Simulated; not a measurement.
A run of the program:

input.yaml

```yaml
crystal:
  lattice: { a: 3.95931913, b: 3.95931913, c: 3.95931913, alpha: 90.0, beta: 90.0, gamma: 90.0 }
  space_group: 229
  setting: { hermann_mauguin: Im-3m }
  reduce_to_primitive: true
  atoms:
    - { symbol: Pb, position: [0.0, 0.0, 0.0] }
kpoints:
  mp_grid: { grid: [10, 10, 10], shift: [0.5, 0.5, 0.5] }
scf:
  occupations: { method: cold, width: 0.05 }
  n_extra_bands: 16
hamiltonian:
  xc: r2scan
  dispersion: d3bjatm
  pseudopotentials:
    kind: all_electron
    lapw: { basis_error: 0.002 }
    dirac_shells: { Pb: ["4p", "4d"] }
magnetization:
  spin_polarized: true
  initial_magnetization: 1.0
  spin_locking: { lock_magnetization: hard }
output:
  forces: true
  stress: true
elastic:
  mode: relaxed_ion
  stencil: two_point
```

Potentials or basis: all-electron LAPW, inner shells corrected to Dirac's equation.

The run is started by

```console
$ dft run input.yaml --threads 1 --pin off --max-ram 2560MiB --backend cpu --events-out ev --progress --plain --runs-dir out
```

Hardware: 1 thread of Intel(R) Xeon(R) Platinum 8259CL CPU @ 2.50GHz (Skylake/Cascade Lake), with other jobs on the host.

Task: Estimate the wall time of this run.

Result: Run time: 4 min on 1 thread of Intel(R) Xeon(R) Platinum 8259CL CPU @ 2.50GHz (Skylake/Cascade Lake), with other jobs on the host, peak memory 0.72 GiB. Counts: scf iterations 68, plane waves 141, k points 44, bands 35.
